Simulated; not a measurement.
**GeRh, vacancy hop by nudged elastic band**

Launch command:

```bash
dft run input.yaml --threads 4 --pin off --max-ram 8192MiB --backend cpu --events-out ev --progress --plain --runs-dir out
```

Input:

```yaml
crystal:
  lattice:
    - [6.43291, 0.0, 0.0]
    - [0.0, 5.658578, 0.0]
    - [0.0, 0.0, 6.452764]
  atoms:
    - { symbol: Rh, position: [0.20055047, 0.00558139, 0.13042284] }
    - { symbol: Rh, position: [0.79741807, 0.99469529, 0.37387967] }
    - { symbol: Rh, position: [0.70195192, 0.49017702, 0.37424959] }
    - { symbol: Ge, position: [0.56420266, 0.19464981, 0.1265315] }
    - { symbol: Ge, position: [0.43650067, 0.81403463, 0.37169399] }
    - { symbol: Ge, position: [0.05814038, 0.30943618, 0.37464462] }
    - { symbol: Ge, position: [0.9333907, 0.69065457, 0.12400006] }
    - { symbol: Rh, position: [0.20577623, 0.01166608, 0.62831607] }
    - { symbol: Rh, position: [0.80124699, 0.98931166, 0.87092309] }
    - { symbol: Rh, position: [0.7032254, 0.48935093, 0.88324693] }
    - { symbol: Rh, position: [0.29264689, 0.50808653, 0.62218083] }
    - { symbol: Ge, position: [0.56026888, 0.18771313, 0.62429346] }
    - { symbol: Ge, position: [0.43349805, 0.80954152, 0.8738369] }
    - { symbol: Ge, position: [0.06244876, 0.31333661, 0.87334844] }
    - { symbol: Ge, position: [0.93608103, 0.69184804, 0.62758149] }
kpoints:
  mp_grid: { grid: [2, 3, 2] }
magnetization:
  spin_polarized: false
scf:
  occupations: { method: fermi_dirac, width: 0.05 }
hamiltonian:
  pseudopotentials: { kind: paw }
  xc: pbe
basis:
  ecutwfc: 420
neb:
  images: 3
  relax_end_points: true
  climbing: true
  f_tol: 0.1
  max_iterations: 40
  order_check: false
  final_atoms:
    - { symbol: Rh, position: [0.20055047, 0.00558139, 0.13042284] }
    - { symbol: Rh, position: [0.79741807, 0.99469529, 0.37387967] }
    - { symbol: Rh, position: [0.70195192, 0.49017702, 0.37424959] }
    - { symbol: Ge, position: [0.56420266, 0.19464981, 0.1265315] }
    - { symbol: Ge, position: [0.43650067, 0.81403463, 0.37169399] }
    - { symbol: Ge, position: [0.05814038, 0.30943618, 0.37464462] }
    - { symbol: Ge, position: [0.9333907, 0.69065457, 0.12400006] }
    - { symbol: Rh, position: [0.20577623, 0.01166608, 0.62831607] }
    - { symbol: Rh, position: [0.80124699, 0.98931166, 0.87092309] }
    - { symbol: Rh, position: [0.7032254, 0.48935093, 0.88324693] }
    - { symbol: Rh, position: [0.2914076, 0.49920109, 0.12419977] }
    - { symbol: Ge, position: [0.56026888, 0.18771313, 0.62429346] }
    - { symbol: Ge, position: [0.43349805, 0.80954152, 0.8738369] }
    - { symbol: Ge, position: [0.06244876, 0.31333661, 0.87334844] }
    - { symbol: Ge, position: [0.93608103, 0.69184804, 0.62758149] }
```

Origin of the cell: a database entry, scaled a little.

The cell is 1×1×2 cells of GeRh with one Rh taken out; atom 11 (Rh) hops into the empty site, 3.21 Å away before the end points are relaxed. All atoms were shaken by about 0.02 Å first.

Output (shortened):

```
Warning: neb: disabling space-group detection — the band's intermediate images generally break the endpoint symmetry, so no spatial operation reduces the k-mesh or symmetrises the density, ex […]
Pseudopotentials: kind: paw
Pseudopotential: Rh, paw, valence charge 17, recommended cutoff 420 eV (normal), Rh.paw
Pseudopotential: Ge, paw, valence charge 14, recommended cutoff 420 eV (normal), Ge.paw
Functional definition: PBE
  exchange = pbe_x(kappa = kappa, mu = beta*pi^2/3)
  correlation = pbe_c(beta = beta)
parallel-image band execution: 3 concurrent image workers
NEB image 0
Crystal: 15 atoms, lattice volume = 234.888 Å³
Basis set: ecut = 420 eV, 4595 PW (Γ), exchange–correlation on 90×80×90 points (8 copies of the dense FFT grid, shifted against one another)
Bands: 139, of which v1, the nominal top of the filled ones, is band 116 counted from 1 (115 counted from 0)
[… 6 lines left out …]
Initial density: superposition of atomic densities (neutral atoms: chi_scale 0, normalization atom), corrected by the library's trained network
Functional: x = pbe(κ = 0.804, μ = 0.219515), c = pbe(β = 0.066725)
SCF iter   1: F=—  HF=-79186.394365 eV  Δρ=9.50e-3  dr2=1.18e-1  defer=84
SCF iter   2: F=—  HF=-79186.387386 eV  Δρ=4.78e-3  dr2=3.22e-2  defer=98
SCF iter   3: F=—  HF=-79186.381421 eV  Δρ=1.23e-3  dr2=3.86e-3  defer=98
[… 3 lines left out …]
SCF iter   7: F=—  HF=-79186.380478 eV  Δρ=3.12e-5  dr2=3.27e-6  defer=98
SCF iter   8: F=—  HF=-79186.380478 eV  Δρ=1.22e-5  dr2=4.27e-7  defer=98
SCF iter   9: F=-79186.380478 eV  HF=-79186.380478 eV  Δρ=3.27e-6  dr2=3.66e-8
NEB iter   1: max|band force component| = 1.686e1 eV/Å  barrier→ = 9.3001 eV  barrier← = 9.3002 eV  Δτ_max = 0.2000 Å  (57 SCF iters)
NEB iter   2: max|band force component| = 1.205e1 eV/Å  barrier→ = 5.9377 eV  barrier← = 5.9378 eV  Δτ_max = 0.1588 Å  (28 SCF iters)
NEB iter   3: max|band force component| = 3.107e0 eV/Å  barrier→ = 3.5659 eV  barrier← = 3.5660 eV  Δτ_max = 0.1219 Å  (28 SCF iters)
NEB iter   4: max|band force component| = 1.222e0 eV/Å  barrier→ = 3.1446 eV  barrier← = 3.1446 eV  Δτ_max = 0.2000 Å  (25 SCF iters)
NEB iter   5: max|band force component| = 8.871e-1 eV/Å  barrier→ = 3.0029 eV  barrier← = 3.0030 eV  Δτ_max = 0.0446 Å  (25 SCF iters)
NEB iter   6: max|band force component| = 4.427e-1 eV/Å  barrier→ = 2.9488 eV  barrier← = 2.9489 eV  CI = image 2  Δτ_max = 0.0831 Å  (24 SCF iters)
NEB iter   7: max|band force component| = 2.095e-1 eV/Å  barrier→ = 2.9084 eV  barrier← = 2.9085 eV  CI = image 2  Δτ_max = 0.0987 Å  (23 SCF iters)
NEB iter   8: max|band force component| = 2.315e-1 eV/Å  barrier→ = 2.8723 eV  barrier← = 2.8724 eV  CI = image 2  Δτ_max = 0.0492 Å  (23 SCF iters)
NEB iter   9: max|band force component| = 1.977e-1 eV/Å  barrier→ = 2.8594 eV  barrier← = 2.8594 eV  CI = image 2  Δτ_max = 0.0492 Å  (22 SCF iters)
NEB iter  10: max|band force component| = 2.228e-1 eV/Å  barrier→ = 2.8428 eV  barrier← = 2.8429 eV  CI = image 2  Δτ_max = 0.0980 Å  (23 SCF iters)
[… 5 lines left out …]
NEB iter  16: max|band force component| = 1.904e-1 eV/Å  barrier→ = 2.7076 eV  barrier← = 2.7077 eV  CI = image 2  Δτ_max = 0.0981 Å  (24 SCF iters)
NEB iter  17: max|band force component| = 1.654e-1 eV/Å  barrier→ = 2.6704 eV  barrier← = 2.6705 eV  CI = image 2  Δτ_max = 0.1953 Å  (24 SCF iters)
NEB iter  18: max|band force component| = 1.108e0 eV/Å  barrier→ = 2.8210 eV  barrier← = 2.8211 eV  CI = image 2  Δτ_max = 0.0972 Å  (26 SCF iters)
NEB iter  19: max|band force component| = 1.263e0 eV/Å  barrier→ = 2.8787 eV  barrier← = 2.8788 eV  CI = image 2  Δτ_max = 0.1779 Å  (25 SCF iters)
NEB iter  20: max|band force component| = 6.702e-1 eV/Å  barrier→ = 2.8146 eV  barrier← = 2.8147 eV  CI = image 2  Δτ_max = 0.1965 Å  (27 SCF iters)
NEB iter  21: max|band force component| = 4.904e-1 eV/Å  barrier→ = 2.7218 eV  barrier← = 2.7219 eV  CI = image 2  Δτ_max = 0.1958 Å  (27 SCF iters)
NEB iter  22: max|band force component| = 3.113e-1 eV/Å  barrier→ = 2.6701 eV  barrier← = 2.6702 eV  CI = image 2  Δτ_max = 0.1931 Å  (27 SCF iters)
NEB iter  23: max|band force component| = 2.424e-1 eV/Å  barrier→ = 2.6707 eV  barrier← = 2.6708 eV  CI = image 2  Δτ_max = 0.1988 Å  (27 SCF iters)
NEB iter  24: max|band force component| = 1.313e-1 eV/Å  barrier→ = 2.6570 eV  barrier← = 2.6571 eV  CI = image 2  Δτ_max = 0.0260 Å  (27 SCF iters)
NEB iter  25: max|band force component| = 7.717e-2 eV/Å  barrier→ = 2.6518 eV  barrier← = 2.6519 eV  CI = image 2  Δτ_max = 0.0000 Å  (21 SCF iters)
--- NEB band (5 images, 25 band iterations, 653 SCF iterations, 84 more in tests of the images' electronic states and relaxations of end points) ---
  forward barrier  = 2.651798 eV
  backward barrier = 2.651875 eV
  lagrangian_above_aufbau_ev (what the smearing adds, to first order; not taken off the barriers): saddle image -0.026413 eV, end points -0.033620 and -0.033403 eV
  climbing image's point = of an order that was not read
  energies are F+E_penalty+E_count in eV, relative to image 0
  image     s (Å)  Δ vs image 0  max|band force component| (eV/Å)
      0    0.0000      0.000000                                 —
      1    1.1626      2.220395                          2.530e-2
  *   2    2.3251      2.651798                          7.717e-2
      3    3.4879      2.152314                          3.175e-2
      4    4.6506     -0.000076                                 —
```

The converged band:

```json
{"image": "0", "path over all atoms (Å)": "0.00", "ΔF (eV)": "0.000", "Rh x": "1.94", "y": "2.84", "z (Å)": "4.03"}
{"image": "1", "path over all atoms (Å)": "1.16", "ΔF (eV)": "2.220", "Rh x": "2.13", "y": "2.51", "z (Å)": "3.27"}
{"image": "2", "path over all atoms (Å)": "2.33", "ΔF (eV)": "2.652", "Rh x": "2.39", "y": "1.97", "z (Å)": "2.42"}
{"image": "3", "path over all atoms (Å)": "3.49", "ΔF (eV)": "2.152", "Rh x": "2.15", "y": "2.49", "z (Å)": "1.56"}
{"image": "4", "path over all atoms (Å)": "4.65", "ΔF (eV)": "0.000", "Rh x": "1.94", "y": "2.83", "z (Å)": "0.81"}
```

Relaxed start, forces in eV/Å:

```xyz
15
Lattice="6.433 0.000 0.000 0.000 5.659 0.000 0.000 0.000 6.453" Properties=species:S:1:pos:R:3:forces:R:3 pbc="T T T" image=0
Rh    1.288    0.038    0.809   -0.001   -0.008   -0.002
Rh    5.156    5.651    2.369   -0.006   -0.009   -0.006
Rh    4.483    2.801    2.406    0.006    0.006    0.000
Ge    3.498    1.179    0.808    0.004   -0.004    0.002
Ge    2.766    4.521    2.357    0.000   -0.003    0.008
Ge    0.455    1.778    2.360    0.007   -0.001   -0.001
Ge    6.054    3.899    0.808   -0.004    0.012    0.001
Rh    1.299    0.022    4.035   -0.001   -0.001    0.002
Rh    5.157    5.652    5.700   -0.006   -0.006    0.007
Rh    4.484    2.801    5.663   -0.004    0.006    0.001
Rh    1.943    2.836    4.035   -0.004    0.005   -0.001
Ge    3.640    1.025    4.035    0.013    0.004   -0.005
Ge    2.767    4.521    5.712   -0.002   -0.001   -0.005
Ge    0.456    1.780    5.711    0.004   -0.010   -0.004
Ge    6.005    3.935    4.034   -0.005    0.010    0.001
```

Highest image (2), forces in eV/Å:

```xyz
15
Lattice="6.433 0.000 0.000 0.000 5.659 0.000 0.000 0.000 6.453" Properties=species:S:1:pos:R:3:forces:R:3 pbc="T T T" image=2
Rh    1.322    0.128    0.652   -0.004   -0.044   -0.040
Rh    4.777    5.762    2.465   -0.077   -0.007    0.028
Rh    4.696    3.006    2.426    0.049    0.008    0.060
Ge    3.602    1.138    0.583    0.025   -0.021   -0.039
Ge    2.506    4.434    2.408   -0.012   -0.019    0.021
Ge    0.152    1.604    2.389    0.007   -0.040    0.047
Ge    6.015    4.165    0.840    0.023   -0.006   -0.001
Rh    1.313    0.124    4.178    0.064    0.042   -0.024
Rh    5.308    5.802    5.627    0.026    0.015   -0.039
Rh    4.659    2.948    5.643    0.031    0.002    0.010
Rh    2.387    1.974    2.416   -0.043    0.033    0.066
Ge    3.553    1.155    4.303   -0.031    0.027   -0.061
Ge    2.418    4.046    5.654   -0.058   -0.054   -0.016
Ge    0.669    2.013    5.643    0.041    0.057    0.007
Ge    6.071    4.115    4.008   -0.040    0.007   -0.018
```

Relaxed end, forces in eV/Å:

```xyz
15
Lattice="6.433 0.000 0.000 0.000 5.659 0.000 0.000 0.000 6.453" Properties=species:S:1:pos:R:3:forces:R:3 pbc="T T T" image=4
Rh    1.298    0.018    0.810   -0.001    0.004   -0.002
Rh    5.155    5.648    2.476   -0.001    0.001    0.000
Rh    4.484    2.798    2.439    0.001    0.000   -0.001
Ge    3.642    1.024    0.809    0.002   -0.003    0.001
Ge    2.766    4.517    2.486    0.001    0.002    0.004
Ge    0.456    1.774    2.484   -0.002    0.003    0.004
Ge    6.002    3.934    0.809    0.000   -0.002    0.000
Rh    1.287    0.033    4.035    0.003    0.004    0.003
Rh    5.155    5.648    5.595    0.000    0.002    0.001
Rh    4.484    2.798    5.633    0.000    0.002    0.000
Rh    1.942    2.833    0.809    0.000   -0.008    0.000
Ge    3.497    1.176    4.036   -0.004   -0.004    0.000
Ge    2.766    4.517    5.585    0.001    0.003   -0.005
Ge    0.457    1.774    5.587   -0.004    0.000   -0.003
Ge    6.054    3.897    4.036    0.004   -0.004   -0.001
```

Barrier of this path: 2.65 eV forwards, 2.65 eV backwards, after 25 band iterations.

Caveats: no moments, though an odd count or open d shells may carry them; the k mesh is coarse if the cell is a metal; a small cell with a neutral vacancy and no spin, whose shape can make like sites unlike; the cell is held at a rescaled volume, and strain moves barriers; the hop was drawn among near neighbours and need not be the easiest path; few images and a loose tolerance, and neither the top nor the ends were tested for their order.

Time: 13 min on 4 threads of Arm Neoverse V1, on a shared host, peak memory 1.8 GiB, from the program's own first density.
